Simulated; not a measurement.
The system is ScF3.

```
CELL_PARAMETERS angstrom
4.01245 0.00000 0.00000
0.00000 4.01245 0.00000
0.00000 0.00000 4.01245
ATOMIC_POSITIONS crystal
Sc 0.00000 0.00000 0.00000
F 0.00000 0.00000 0.50000
F 0.00000 0.50000 0.00000
F 0.50000 0.00000 0.00000
```

Base run:

```yaml
Program: an electronic-structure code
Functional: PBE
Potentials_or_basis: all-electron LAPW, scalar-relativistic
Cutoff: 355 eV (chosen from the basis error)
Basis_error_allowed: 0.002 eV/atom
k_mesh: 4 × 4 × 4
Occupations: fermi-dirac, width 0.02 eV
Spin: no spin polarisation
```

Its results: band gap on the k mesh 6.34 eV, indirect (least direct gap 6.87 eV); pressure 3.7 GPa.

Task: The run is repeated on the same cell with these changes: basis error allowed from 0.002 eV/atom to 0.003 eV/atom; k mesh from 4 × 4 × 4 to 5 × 5 × 5. What comes out?

Result: Band gap on the k mesh 6.40 eV, indirect (least direct gap 6.87 eV); pressure 3.7 GPa.

Caveats: an odd mesh through Γ misses points on the zone boundary, where band edges often lie (some runs).

Cost: of two timed runs behind this (PBE single point; inputs of 4 atoms), the shorter took 1.8 s of wall time and the longer 2.2 s, on 2 threads of AMD EPYC 9B45 (Zen 5) or Intel Xeon 6975P-C (Granite Rapids). The hosts were shared with other jobs. The program was a development build.
